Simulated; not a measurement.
This script for a band structure of Ca, space group Pm-3m with the program through its Python package holds a mistake.

The script reads `POSCAR_ca`:
```text
Ca
1.0
   2.61500000    0.00000000    0.00000000
   0.00000000    2.61500000    0.00000000
   0.00000000    0.00000000    2.61500000
Ca
1
Direct
   0.00000000    0.00000000    0.00000000
```

The script, `run_bands.py`:
```python
# -*- coding: utf-8 -*-
from pathlib import Path
import warnings

import dft as az
from ase.io import read
import matplotlib.pyplot as plt
import numpy as np

warnings.simplefilter("ignore", az.DeckWarning)

atoms = read("POSCAR_ca", format="vasp")
system = az.Crystal.from_ase(atoms)

path = [
    ("G", (0.0, 0.0, 0.0)),
    ("X", (0.0, 0.5, 0.0)),
    ("M", (0.5, 0.5, 0.0)),
    ("G", (0.0, 0.0, 0.0)),
    ("R", (0.5, 0.5, 0.5)),
    ("X", (0.0, 0.5, 0.0)),
]
job = (
    system.calculation()
    .functional("pbe")
    .basis(450)
    .kpoints(4, 4)
    .occupations("fermi_dirac", width=0.1)
    .band_structure([point for _, point in path], intervals=10)
    .density()
    .potential()
    .electron_localization_function()
    .output_files(volumetric_format="npy")
)
session = job.session()
planned = session.plan(threads=1)
result = planned.execute()
report = result.report

print(f"free energy      {report['free_energy_ev']:.5f} eV")
print(f"per atom         {report['free_energy_ev'] / len(result.lattice.sites):.5f} eV")
print(f"SCF iterations   {report['n_iterations']}  (converged: {report['converged']})")

folder = Path(result.write_results("fields"))
for name in sorted(p.name for p in folder.glob("*.npy")):
    field = np.load(folder / name)
    print(f"{name:16s} {str(field.shape):16s} min {field.min():10.4f}  mean {field.mean():10.4f}  max {field.max():10.4f}")

bands = result.band_structure()
fermi = bands.fermi_energy_ev
reciprocal = 2 * np.pi * np.linalg.inv(result.lattice.cell_ang).T
steps = np.linalg.norm(np.diff(bands.kpoints_frac @ reciprocal, axis=0), axis=1)
distance = np.concatenate([[0], np.cumsum(steps)])
fig, ax = plt.subplots(figsize=(5, 4))
for channel, colour in zip(bands.channels, ("C0", "C3")):
    ax.plot(distance, channel.eigenvalues_ev - fermi, colour, lw=1)
ax.set_xticks(distance[::10], [label for label, _ in path])
ax.set(ylim=(-6, 6), ylabel="E - E_F (eV)", xlim=(0, distance[-1]))
ax.grid(axis="x")
fig.savefig("bands.png", dpi=100)
first = bands.channels[0].eigenvalues_ev - fermi
near = np.argsort(np.abs(first.mean(axis=0)))[:4]
for band in sorted(near):
    print(f"band {band + 1}: {first[:, band].min():.3f} to {first[:, band].max():.3f} eV")
```

```console
$ python run_bands.py
Traceback (most recent call last):
  File "run_bands.py", line 27, in <module>
    .kpoints(4, 4)
     ~~~~~~~^^^^^^
  ...
dft.errors.InputError: .kpoints: what is read by position is the divisions, one whole number for all three axes or three, or the one word "gamma", got (4, 4). The rest is named: spacing=, density=, length=, shift= (mesh steps: half a step is 0.5), center=, and points= for k-points listed one by one  [kpoints.mp_grid.grid]
```
(Library frames cut from the traceback.)

Find the fault and give the corrected script.

The fault: the mesh has two divisions, not one or three. Mended:

```diff
--- before
+++ after
@@ -26,3 +26,3 @@
     .basis(450)
-    .kpoints(4, 4)
+    .kpoints(spacing=0.29)
     .occupations("fermi_dirac", width=0.1)
```

After the fix:

```console
$ python run_bands.py
free energy      -1814.74410 eV
per atom         -1814.74410 eV
SCF iterations   6  (converged: True)
elf.npy          (20, 20, 20)     min     0.0209  mean     0.3759  max     0.9173
rho.npy          (20, 20, 20)     min     0.1349  mean     0.5592  max     6.9860
v_es.npy         (20, 20, 20)     min   -64.2535  mean     4.7224  max    17.2836
v_tot.npy        (20, 20, 20)     min   -95.2816  mean    -6.2044  max     8.0533
band 5: -4.208 to 0.484 eV
band 6: -0.550 to 2.600 eV
band 7: -0.550 to 5.430 eV
band 8: 3.026 to 8.339 eV
```

What to keep in mind:
- Absolute energies stand on the zero of these potentials, so only differences at equal settings mean something.
- The computed bands are complete only to about 4.6 eV above the Fermi level.
- For a metal this k-point mesh is coarse: on a finer one energies can move by several to tens of meV an atom and pressures by half a GPa or more, differences at one mesh by less.
- Grid values close to the nuclei reflect the PAW or pseudopotential construction, not the all-electron fields.
- This isn't the structure that Ca takes at ambient conditions.
- Levels are Kohn-Sham eigenvalues on this mesh.

(A comment or docstring line of the script was reworded after the run, the code is as it ran; lines on the test bed's own set-up are left out of the output.)
